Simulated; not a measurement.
## Relaxation: NiTe$_{2}$

input.yaml:

```yaml
crystal:
  lattice:
    - [3.83583165, 0.0, 0.0]
    - [-1.91791583, 3.32192539, 0.0]
    - [0.0, 0.0, 5.26249532]
  atoms:
    - { symbol: Te, position: [0.3333, 0.6667, 0.25] }
    - { symbol: Te, position: [0.6667, 0.3333, 0.75] }
    - { symbol: Ni, position: [0.0, 0.0, 0.0], spin: 2, spin_axis: [0.0, 0.0, 1.0] }
  symmetry: { tolerance: 0.0003 }
kpoints:
  mp_grid: { grid: [5, 5, 4], shift: [0, 0, 0] }
magnetization:
  noncollinear: true
  spin_orbit: true
scf:
  occupations: { method: fermi_dirac }
  lower_state_search: "off"
hamiltonian:
  pseudopotentials: { kind: paw_fr }
  xc: pbe
basis:
  ecutwfc: 420
  fft_grid_basis: typed
relax:
  max_steps: 40
  cell: { p_target: 0.0 }
output:
  forces: true
  stress: true
  eigenvalues: true
  bader: true
  populations: true
  elf: true
  write_potential: true
  volumetric_format: npy
  dos:
    e_range: [-12, 8]
    de: 0.05
    projected: { site_lists: { Ni: [Ni], Te: [Te] } }
    method: { smearing: { sigma: 0.1, scheme: gaussian } }
checkpoint:
  read: saved_state
```

Run with:

```bash
dft run input.yaml --threads 2 --pin off --max-ram 3584MiB --backend cpu --events-out ev --progress --plain --runs-dir out
```

Origin of the cell: a database entry, scaled a little.

The smearing width isn't typed, so it takes its default of 0.1 eV.

The saved state is a converged single point of the same cell.

Steps («new basis» is an SCF on plane waves selected anew at the same cell):

| step | ΔF (meV/atom) | max force component (eV/Å) | P (GPa) | volume (Å³) | SCF iterations | step was |
| --- | --- | --- | --- | --- | --- | --- |
| 1 | 0.0 | 0.018 | 3.11 | 67.06 | 17 | accepted |
| 2 | 16.8 | 0.549 | -0.83 | 75.52 | 13 | rejected |
| 3 | -9.5 | 0.031 | -0.43 | 71.31 | 16 | accepted |
| 4 | -10.0 | 0.012 | -0.03 | 70.68 | 8 | accepted |
| 5 | -10.0 | 0.011 | -0.05 | 70.63 | 7 | accepted |
| 6 | -10.0 | 0.000 | 0.00 | 70.61 | 6 | accepted |
| 7 | -10.3 | 0.000 | 0.00 | 70.61 | 12 | new basis |

Step 1, with forces in eV/Å:

```xyz
3
Lattice="3.836 0.000 0.000 -1.918 3.322 0.000 0.000 0.000 5.262" Properties=species:S:1:pos:R:3:forces:R:3 pbc="T T T" step=1
Te    0.000    2.215    1.316    0.000    0.000    0.018
Te    1.918    1.107    3.947    0.000    0.000   -0.018
Ni    0.000    0.000    0.000    0.000    0.000    0.000
```

Step 3, with forces in eV/Å:

```xyz
3
Lattice="3.908 0.000 0.000 -1.954 3.385 0.000 0.000 0.000 5.391" Properties=species:S:1:pos:R:3:forces:R:3 pbc="T T T" step=3
Te    0.000    2.256    1.301    0.000    0.000    0.031
Te    1.954    1.128    4.090    0.000    0.000   -0.031
Ni    0.000    0.000    0.000    0.000    0.000    0.000
```

Step 7, with forces in eV/Å:

```xyz
3
Lattice="3.893 0.000 0.000 -1.947 3.372 0.000 0.000 0.000 5.379" Properties=species:S:1:pos:R:3:forces:R:3 pbc="T T T" step=7
Te    0.000    2.248    1.309    0.000    0.000    0.000
Te    1.947    1.124    4.070    0.000    0.000    0.000
Ni    0.000    0.000    0.000    0.000    0.000    0.000
```

```yaml
Free_energy_lowered_by: 10.3 meV/atom
Volume_change: 5.30 %
Final_pressure: 0.00 GPa
Relaxation_steps_listed: 7
```

Caveats: a starting moment was lost; the k mesh is coarse if the cell is a metal; the relaxation held the start's symmetry, so the end may be a saddle point; the run holds no moments, so a magnetic state may lie lower.

It ran for 2.5 min on 2 threads of Arm Neoverse V1 (shared host), peak memory 0.67 GiB, from a saved density.
